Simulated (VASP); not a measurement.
# Ho (Im-3m) in VASP: further runs, part 2 of 2

VASP 6.6.1. Earlier steps stand in the parts before.

**5. Single point, LDA, collinear spin, ferromagnetic start**

INCAR

```
PREC = Accurate
ENCUT = 650
EDIFF = 1E-6
ISMEAR = 1
SIGMA = 0.15
LREAL = F
LASPH = T
NELM = 100
ALGO = Normal
ISIF = 2
LWAVE = F
LCHARG = F
ISPIN = 2
MAGMOM = 4
LORBIT = 11
LMAXMIX = 6
GGA = CA
NBANDS = 20
ADDGRID = F
```

KPOINTS

```
Automatic mesh
0
Gamma
  4 4 4
```

POSCAR

```
Ho
1.0
   -1.9905175072      1.9905175072      1.9905175072
    1.9905175072     -1.9905175072      1.9905175072
    1.9905175072      1.9905175072     -1.9905175072
Ho
1
Direct
    0.0000000000      0.0000000000      0.0000000000
```

Potentials or basis: VASP PAW PBE potentials, release 64 (Ho).

Launch:

```bash
$ cat potpaw_PBE.64/Ho/POTCAR > POTCAR
$ mpirun -np 1 vasp_std > vasp.out
```

OUTCAR:

```text
PREC = Accurate
   ENCUT = 650
   EDIFF = 1E-6
   ISMEAR = 1
   LREAL = F
   LASPH = T
   NELM = 100
   ISIF = 2
   ISPIN = 2
   LORBIT = 11
   GGA = CA

 Found      8 irreducible k-points:

 Following reciprocal coordinates:
            Coordinates               Weight
  0.000000  0.000000  0.000000      1.000000
  0.250000  0.000000  0.000000     12.000000
  0.500000  0.000000  0.000000      6.000000
  0.250000  0.250000  0.000000     24.000000
  0.250000  0.250000  0.250000      2.000000
 -0.250000  0.250000  0.250000      6.000000
   k-points           NKPTS =      8   k-points in BZ     NKDIM =      8   number of bands    NBANDS=     20
   number of dos      NEDOS =    301   number of ions     NIONS =      1
   total plane-waves  NPLWV =  27000
   dimension x,y,z NGX =    30 NGY =   30 NGZ =   30
   dimension x,y,z NGXF=    60 NGYF=   60 NGZF=   60
   ions per type =               1
   NGX,Y,Z   is equivalent  to a cutoff of  14.47, 14.47, 14.47 a.u.
   NGXF,Y,Z  is equivalent  to a cutoff of  28.93, 28.93, 28.93 a.u.
 SYSTEM =  unknown system
   PREC   = accura    normal or accurate (medium, high low for compatibility)
   ISTART =      0    job   : 0-new  1-cont  2-samecut
   ICHARG =      2    charge: 1-file 2-atom 10-const
[... 206 lines left out ...]

 k-point     1 :       0.0000    0.0000    0.0000
  band No.  band energies     occupation
      1     -44.1416      1.00000
      2     -19.3714      1.00000
      3     -19.3714      1.00000
      4     -19.3714      1.00000
      5      -2.7609      1.00000
      6       2.0290      1.00120
[... 127 lines left out ...]
     19      16.8302      0.00000
     20      16.8302      0.00000

 [... further k-points ...]

------------------------ aborting loop because EDIFF is reached ----------------------------------------

  FORCE on cell =-STRESS in cart. coord.  units (eV):
  Direction    XX          YY          ZZ          XY          YZ          ZX
  --------------------------------------------------------------------------------------
  -------------------------------------------------------------------------------------
  Total       -0.4237658     -0.4237658     -0.4237658      0.0000000      0.0000000      0.0000000
  in kB      -21.5217945    -21.5217945    -21.5217945      0.0000000      0.0000000      0.0000000
  external PRESSURE =     -21.5217945 kB  Pullay stress =       0.0000000 kB

 VOLUME and BASIS-vectors are now :
 -----------------------------------------------------------------------------
  energy-cutoff  :      650.00
  volume of cell :       31.55
      direct lattice vectors                 reciprocal lattice vectors
    -1.990517507  1.990517507  1.990517507     0.000000000  0.251190958  0.251190958
     1.990517507 -1.990517507  1.990517507     0.251190958  0.000000000  0.251190958
     1.990517507  1.990517507 -1.990517507     0.251190958  0.251190958  0.000000000

 POSITION                                       TOTAL-FORCE (eV/Angst)
 -----------------------------------------------------------------------------------
      0.00000      0.00000      0.00000         0.000000     -0.000000     -0.000000
 -----------------------------------------------------------------------------------
    total drift:                               -0.000000     -0.000000      0.000000

  FREE ENERGIE OF THE ION-ELECTRON SYSTEM (eV)
  ---------------------------------------------------
  free  energy   TOTEN  =        -6.3916315846 eV

  energy  without entropy=       -6.3758000020  energy(sigma->0) =       -6.38635439

 total charge

# of ion       s       p       d       f       tot
--------------------------------------------------
    1        2.126   5.692   0.382  10.375  18.574

 magnetization (x)

# of ion       s       p       d       f       tot
--------------------------------------------------
    1        0.004  -0.026  -0.015   3.390   3.352
```

OSZICAR:

```text
N       E                     dE             d eps       ncg     rms          rms(c)
DAV:   1     0.107204358342E+03    0.10720E+03   -0.81411E+03   844   0.648E+03
[... 29 lines left out ...]
DAV:  31    -0.639201434888E+01   -0.99179E-04   -0.17042E-05   948   0.121E-01    0.131E+00
DAV:  32    -0.639180331787E+01    0.21103E-03   -0.80360E-05   872   0.268E-01    0.754E-01
DAV:  33    -0.639161328394E+01    0.19003E-03   -0.24150E-04   756   0.369E-01    0.362E-01
DAV:  34    -0.639162488652E+01   -0.11603E-04   -0.12285E-04  1120   0.240E-01    0.115E-01
DAV:  35    -0.639163361814E+01   -0.87316E-05   -0.99413E-06   984   0.623E-02    0.874E-02
DAV:  36    -0.639163201922E+01    0.15989E-05   -0.43164E-06   672   0.465E-02    0.935E-02
DAV:  37    -0.639163158458E+01    0.43464E-06   -0.19657E-06   392   0.256E-02
   1 F= -.63916316E+01 E0= -.63863544E+01  d E =-.158316E-01  mag=     3.3242
```

stdout:

```text
POSCAR found type information on POSCAR Ho
 POSCAR found :  1 types and       1 ions
 scaLAPACK will be used
 -----------------------------------------------------------------------------
|                                                                             |
|                                                                             |
|     You enforced a specific xc type in the INCAR file but a different       |
|     I HOPE YOU KNOW WHAT YOU ARE DOING!                                     |
|                                                                             |
 -----------------------------------------------------------------------------

 LDA part: xc-table for (Slater(with rela. corr.)+CA(PZ))
 , standard interpolation
 POSCAR, INCAR and KPOINTS ok, starting setup
 FFT: planning ... GRIDC
 FFT: planning ... GRID_SOFT
 FFT: planning ... GRID
 WAVECAR not read
 entering main loop
```

It took 88 s on 1 thread of Intel Xeon Platinum 8375C at 2.90GHz (Ice Lake), shared host; peak memory 0.17 GiB.

These settings aren't checked as converged: the numbers below hold their error.

What came out:

| Quantity | Value |
| --- | --- |
| Free energy | -6.3916 eV |
| Pressure | -2.2 GPa |
| Band gap on the k mesh | none (metal or under the smearing width) |
| Net moment | 3.33 μB per cell |
| Site moments | Ho +3.35 μB |
| Valence electrons inside the program's atomic spheres | Ho 18.57 |

Caveat: the k mesh is coarse (spacing up to 0.56 Å⁻¹), so the values aren't converged; the magnetic or orbital state may not be the lowest; the PAW data sets were made with another functional, which shifts forces and pressure a little; spin-orbit coupling is left out, which moves the levels of the heavy elements.

**6. Single point, LDA, collinear spin, ferromagnetic start**

Changes to INCAR since step 5:

```diff
@@ -1,3 +1,3 @@
 PREC = Accurate
-ENCUT = 650
+ENCUT = 220
 EDIFF = 1E-6
```

KPOINTS

```
Automatic mesh
0
Gamma
  7 7 7
```

POSCAR is that of step 5.

Potentials or basis: VASP PAW PBE potentials, release 64 (Ho).

Launch:

```bash
$ cat potpaw_PBE.64/Ho/POTCAR > POTCAR
$ mpirun -np 1 vasp_std > vasp.out
```

OUTCAR:

```text
PREC = Accurate
   ENCUT = 220
   EDIFF = 1E-6
   ISMEAR = 1
   LREAL = F
   LASPH = T
   NELM = 100
   ISIF = 2
   ISPIN = 2
   LORBIT = 11
   GGA = CA

 Found     20 irreducible k-points:

 Following reciprocal coordinates:
            Coordinates               Weight
  0.000000  0.000000  0.000000      1.000000
  0.142857  0.000000  0.000000     12.000000
  0.285714  0.000000  0.000000     12.000000
  0.428571  0.000000  0.000000     12.000000
  0.142857  0.142857  0.000000     24.000000
  0.285714  0.142857 -0.000000     48.000000
   k-points           NKPTS =     20   k-points in BZ     NKDIM =     20   number of bands    NBANDS=     20
   number of dos      NEDOS =    301   number of ions     NIONS =      1
   total plane-waves  NPLWV =   5832
   dimension x,y,z NGX =    18 NGY =   18 NGZ =   18
   dimension x,y,z NGXF=    36 NGYF=   36 NGZF=   36
   ions per type =               1
   NGX,Y,Z   is equivalent  to a cutoff of   8.68,  8.68,  8.68 a.u.
   NGXF,Y,Z  is equivalent  to a cutoff of  17.36, 17.36, 17.36 a.u.
 SYSTEM =  unknown system
   PREC   = accura    normal or accurate (medium, high low for compatibility)
   ISTART =      0    job   : 0-new  1-cont  2-samecut
   ICHARG =      2    charge: 1-file 2-atom 10-const
   ISPIN  =      2    spin polarized calculation?
   LNONCOLLINEAR =      F non collinear calculations
   LSORBIT =      F    spin-orbit coupling
   LASPH  =      T    aspherical Exc in radial PAW
   ENCUT  =  220.0 eV  16.17 Ry    4.02 a.u.   4.17  4.17  4.17*2*pi/ulx,y,z
   NELM   =    100;   NELMIN=  2; NELMDL= -5     # of ELM steps
   EDIFF  = 0.1E-05   stopping-criterion for ELM
   LREAL  =      F    real-space projection
   EDIFFG = 0.1E-04   stopping-criterion for IOM
   NSW    =      0    number of steps for IOM
   IBRION =     -1    ionic relax: 0-MD 1-quasi-New 2-CG
   NFREE  =      0    steps in history (QN), initial steepest desc. (CG)
   ISIF   =      2    stress and relaxation
   ISYM   =      2    0-nonsym 1-usesym 2-fastsym
   POTIM  = 0.5000    time-step for ionic-motion
   TEBEG  =    0.0;   TEEND  =   0.0 temperature during run
   PSTRESS=    0.0 pullay stress
   NELECT =      21.0000    total number of electrons
   NUPDOWN=      -1.0000    fix difference up-down
   EMIN   =  10.00;   EMAX   =-10.00  energy-range for DOS
   EFERMI =   0.00;   METHOD = LEGACY
   ISMEAR =     1;   SIGMA  =   0.15  broadening in eV -4-tet -1-fermi 0-gaus
[... 24 lines left out ...]

 Free energy of the ion-electron system (eV)
  ---------------------------------------------------
  ext. energy  EPLUGINS =         0.00000000
  ---------------------------------------------------
  free energy    TOTEN  =        -5.84705824 eV

  energy without entropy =       -5.82925685  energy(sigma->0) =       -5.84112444

 E-fermi :   2.4096     XC(G=0): -10.4156

 val. band max:        2.4086670370   @ k =  -0.4286  -0.4286   0.1429
 cond. band min:       2.4103708822   @ k =  -0.2857   0.4286   0.1429
 fundamental gap:      0.0017038452
 Fermi energy:         2.4095855898

 spin component 1

 k-point     1 :       0.0000    0.0000    0.0000
  band No.  band energies     occupation
      1     -45.8265      1.00000
      2     -20.5164      1.00000
      3     -20.5164      1.00000
      4     -20.5164      1.00000
      5      -2.8681      1.00000
      6      -0.4073      1.00000
[... 127 lines left out ...]
     19      13.2972      0.00000
     20      15.1978      0.00000

 [... further k-points ...]

 spin component 2

 k-point     1 :       0.0000    0.0000    0.0000
  band No.  band energies     occupation
      1     -44.4226      1.00000
      2     -19.4969      1.00000
      3     -19.4968      1.00000
      4     -19.4968      1.00000
      5      -2.7632      1.00000
      6       2.0373      1.00125
[... 127 lines left out ...]
     19      13.5612      0.00000
     20      15.5483      0.00000

 [... further k-points ...]

------------------------ aborting loop because EDIFF is reached ----------------------------------------

  FORCE on cell =-STRESS in cart. coord.  units (eV):
  Direction    XX          YY          ZZ          XY          YZ          ZX
  --------------------------------------------------------------------------------------
  -------------------------------------------------------------------------------------
  Total       -5.5969515     -5.5969515     -5.5969515      0.0000000      0.0000000     -0.0000000
  in kB     -284.2523909   -284.2523909   -284.2523909      0.0000000      0.0000000     -0.0000000
  external PRESSURE =    -284.2523909 kB  Pullay stress =       0.0000000 kB

 VOLUME and BASIS-vectors are now :
 -----------------------------------------------------------------------------
  energy-cutoff  :      220.00
  volume of cell :       31.55
      direct lattice vectors                 reciprocal lattice vectors
    -1.990517507  1.990517507  1.990517507     0.000000000  0.251190958  0.251190958
     1.990517507 -1.990517507  1.990517507     0.251190958  0.000000000  0.251190958
     1.990517507  1.990517507 -1.990517507     0.251190958  0.251190958  0.000000000

 POSITION                                       TOTAL-FORCE (eV/Angst)
 -----------------------------------------------------------------------------------
      0.00000      0.00000      0.00000         0.000000      0.000000      0.000000
 -----------------------------------------------------------------------------------
    total drift:                                0.000000     -0.000000      0.000000

  FREE ENERGIE OF THE ION-ELECTRON SYSTEM (eV)
  ---------------------------------------------------
  free  energy   TOTEN  =        -5.8470582424 eV

  energy  without entropy=       -5.8292568499  energy(sigma->0) =       -5.84112444

 total charge

# of ion       s       p       d       f       tot
--------------------------------------------------
    1        2.122   5.900   0.436  10.302  18.759

 magnetization (x)

# of ion       s       p       d       f       tot
--------------------------------------------------
    1        0.003  -0.018   0.013   3.478   3.476
```

stdout:

```text
POSCAR found type information on POSCAR Ho
 POSCAR found :  1 types and       1 ions
 scaLAPACK will be used
 -----------------------------------------------------------------------------
|                                                                             |
|                                                                             |
|     You enforced a specific xc type in the INCAR file but a different       |
|     I HOPE YOU KNOW WHAT YOU ARE DOING!                                     |
|                                                                             |
 -----------------------------------------------------------------------------

 LDA part: xc-table for (Slater(with rela. corr.)+CA(PZ))
 , standard interpolation
 POSCAR, INCAR and KPOINTS ok, starting setup
 FFT: planning ... GRIDC
 FFT: planning ... GRID_SOFT
 FFT: planning ... GRID
 WAVECAR not read
 entering main loop
```

It took 26 s on 1 thread of Intel Xeon Platinum 8375C at 2.90GHz (Ice Lake), shared host; peak memory 0.12 GiB.

The run converged, but a check on its numbers failed (symmetry, net force, bounds or a known fault of this set-up), so they aren't taken as properties of the crystal.

Caveat: the cutoff lies under the usual one of these potentials, so the numbers hold a large basis-set error; the magnetic or orbital state may not be the lowest; the pressure on the cell as given is tens of GPa; the PAW data sets were made with another functional, which shifts forces and pressure a little; spin-orbit coupling is left out, which moves the levels of the heavy elements.
